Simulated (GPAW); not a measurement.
An input for GPAW 26.7.0 (GdPd3):

The input run.py:

```python
from ase.eos import EquationOfState
from ase.io import Trajectory
from ase.spacegroup import crystal
from ase.units import GPa
from gpaw import GPAW, PW

# Gd 1a
# Pd 3c
atoms = crystal(['Gd', 'Pd'],
                basis=[[0.0, 0.0, 0.0],
                       [0.5, 0.5, 0.0]],
                spacegroup=221, setting=1,  # Pm-3m
                cellpar=[4.08, 4.08, 4.08, 90.0, 90.0, 90.0],
                primitive_cell=True)
atoms.set_initial_magnetic_moments([7.0, 0.0, 0.0, 0.0])

traj = Trajectory('eos.traj', 'w')
volumes, energies = [], []
for x in [0.94, 0.96, 0.98, 1.0, 1.02, 1.04, 1.06]:
    a = atoms.copy()
    a.set_cell(atoms.cell * x**(1 / 3), scale_atoms=True)
    calc = GPAW(mode=PW(1600),
                xc='LDA',
                kpts={'size': (4, 4, 4), 'gamma': True},
                occupations={'name': 'fermi-dirac', 'width': 0.05},
                setups='hgh',
                nbands=-25,
                convergence={'density': 1e-05, 'energy': 1e-05},
                maxiter=150,
                txt=f'eos-{x:.2f}.txt')
    a.calc = calc
    energies.append(a.get_potential_energy(force_consistent=True))
    volumes.append(a.get_volume())
    p = -a.get_stress()[:3].mean() / GPa
    calc.write(f'eos-{x:.2f}.gpw')
    traj.write(a)
    print(f'{x:.2f} {volumes[-1]:10.4f} A^3 {energies[-1]:14.6f} eV {p:9.3f} GPa', flush=True)

v0, e0, B = EquationOfState(volumes, energies, eos='birchmurnaghan').fit()
print(f'V0 = {v0:.4f} A^3, E0 = {e0:.6f} eV, B0 = {B / GPa:.2f} GPa')
```

Potentials or basis: HGH pseudopotentials, pw.

Launch:

```console
$ OMP_NUM_THREADS=1 python run.py
```

**Question.** How does this run end?

**Answer.** The run stopped without a result. It printed:

Output:

```text
__  _  _
 | _ |_)|_||  |
 |__||  | ||/\| - 26.7.0

Input parameters:
  mode=PW(ecut=1600.0),
  convergence={'density': 1e-05, 'energy': 1e-05},
  kpts=MonkhorstPack(size=(4, 4, 4), gamma=True),
  maxiter=150,
  nbands=-25,
  occupations=Occupations(name='fermi-dirac', width=0.05),
  setups={'default': 'hgh'},
  xc=XC(name='LDA')
```

On the terminal:

```text
Traceback (most recent call last):
  File "run.py", line 32, in <module>
  File "ase/atoms.py", line 1968, in get_potential_energy
  File "new/ase_interface.py", line 292, in get_potential_energy
  File "new/ase_interface.py", line 215, in calculate_property
  File "new/ase_interface.py", line 153, in iconverge
  File "new/ase_interface.py", line 258, in create_new_calculation
  File "new/calculation.py", line 158, in from_parameters
  File "new/calculation.py", line 135, in __init__
  File "dft.py", line 987, in create_dft_calculation_components
  File "dft.py", line 973, in dft_component_builder
  File "dft.py", line 136, in dft_components_builder
  File "pw/builder.py", line 37, in __init__
  File "pwfd/builder.py", line 20, in __init__
  File "new/builder.py", line 96, in __init__
  File "setup.py", line 1323, in __init__
  File "setup.py", line 50, in create_setup
KeyError: 'Gd'
```

Cost: the LDA equation of state behind this (4 atoms in its input) lasted 0.5 s of wall time on one thread of Intel Xeon 6985P-C (Granite Rapids). The host was shared with other jobs.
